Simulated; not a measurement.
Runs of the program on FePt3 (Isoferroplatinum). Symmetry: Pm-3m, No. 221, cubic system. Conventional cell: a = 3.864 Å, b = 3.864 Å, c = 3.864 Å, α = 90.00°, β = 90.00°, γ = 90.00°. Around Pt (site symmetry 4/mmm) lie 8 Pt at 2.73 Å and 4 Fe at 2.73 Å. Around Fe (site symmetry m-3m) lie 12 Pt at 2.73 Å.

```csv
task,level,spin,cell,k mesh,points for each segment of the path,gap on the mesh (eV),pressure (GPa),moment (μB),relaxed volume (Å³/atom)
band structure,PBEsol,"non-collinear, ferromagnetic start, SOC",as given,5 × 5 × 5,14,none,-1.3,4.38,-
relaxation of cell and atoms,BLYP+D4,"collinear, ferromagnetic start",relaxed,7 × 7 × 7,-,-,0.0,4.19,14.94
relaxation of cell and atoms,BLYP+D3(BJ),"collinear, ferromagnetic start",relaxed,7 × 7 × 7,-,-,0.0,(b),14.68
relaxation of cell and atoms,RPBE,"collinear, ferromagnetic start",relaxed,7 × 7 × 7,-,none,0.0,(a),15.29
band structure,RPBE,"collinear, ferromagnetic start",as given,7 × 7 × 7,14,none,(c),4.38,-
```

Alike in all rows: potentials or basis built-in PAW; cutoff (eV) 420; smearing fermi-dirac 0.05 eV.

Q: Estimate the missing entries.

A: (a) 4.55; (b) 4.12; (c) 14.1.

Caveats: the PAW data sets come from PBE, with cores solved anew for the run's functional, which leaves a small shift of forces and pressure; the plane-wave basis is chosen anew once the cell has moved, so the energies of steps on either side of that aren't comparable (some runs); the thresholds are loose for stress (some runs); spin-orbit coupling is left out, which moves the levels of the heavy elements (some runs).

A k mesh can miss the band edges, and rows without SOC leave out spin-orbit coupling on Pt.

A gap of «none» marks a metal or a gap under the smearing width.

Wall-clock times with 4 atoms in the input: BLYP+D4 cell relaxation, 8.9 s; BLYP+D3(BJ) cell relaxation, 9.9 s; RPBE band structure, 12 s; RPBE cell relaxation, 27 s; PBEsol band structure with spin-orbit coupling, 58 s. They ran on 2 threads of Intel Xeon 6975P-C (Granite Rapids) or Intel Xeon Platinum 8175M (Skylake/Cascade Lake). This isn't a like-for-like benchmark. The hosts were shared, and the program was a development build.
